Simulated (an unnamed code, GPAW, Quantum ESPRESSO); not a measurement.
**SnAs: 4 runs at one level of theory**

```xyz
2
Lattice="0.0000 2.8405 2.8405 2.8405 0.0000 2.8405 2.8405 2.8405 0.0000" Properties=species:S:1:pos:R:3 pbc="T T T"
Sn    0.0000    0.0000    0.0000
As    2.8405    2.8405    2.8405
```

Alike in all runs: task band structure; functional PBEsol; k mesh 8 × 8 × 8; occupations fermi-dirac, width 0.05 eV; no spin polarisation; no spin-orbit coupling. Pressure is positive in compression and, in plane waves, holds the error of the finite cutoff, which the unnamed code's Pulay term estimates and takes out.

```json
{"program and potentials": "unnamed code, PAW datasets made for the crystal", "plane-wave cutoff (eV)": "260", "notes": "9.5 valence electrons an atom on average", "pressure (GPa)": "1.36"}
{"program and potentials": "Quantum ESPRESSO, PseudoDojo 0.4.1 SR PBEsol standard", "plane-wave cutoff (eV)": "1143", "notes": "14.5 valence electrons an atom on average", "pressure (GPa)": "1.50"}
{"program and potentials": "unnamed code, all-electron LAPW, scalar-relativistic", "plane-wave cutoff (eV)": "-", "notes": "-", "pressure (GPa)": "1.37"}
{"program and potentials": "GPAW, PAW data sets generated for this functional", "plane-wave cutoff (eV)": "600", "notes": "9.5 valence electrons an atom on average", "pressure (GPa)": "1.18"}
```

The pressure spans 1.18 (GPAW, PAW data sets generated for this functional) to 1.50 GPa (Quantum ESPRESSO, PseudoDojo 0.4.1 SR PBEsol standard), with all-electron results at 1.37.

Differences between rows come from potentials, basis sets and numerical settings, since the functional is the same but for its coding. Runs on potential files found faulty are left out.

Wall-clock times with 2 atoms in the input: PBEsol band structure in the unnamed code (2 runs), 8.1 to 11 s each. They ran on one thread of various Arm Neoverse and Intel Xeon processors. The hosts were shared with other jobs. The unnamed code was a development build. The version of Quantum ESPRESSO was 7.5.
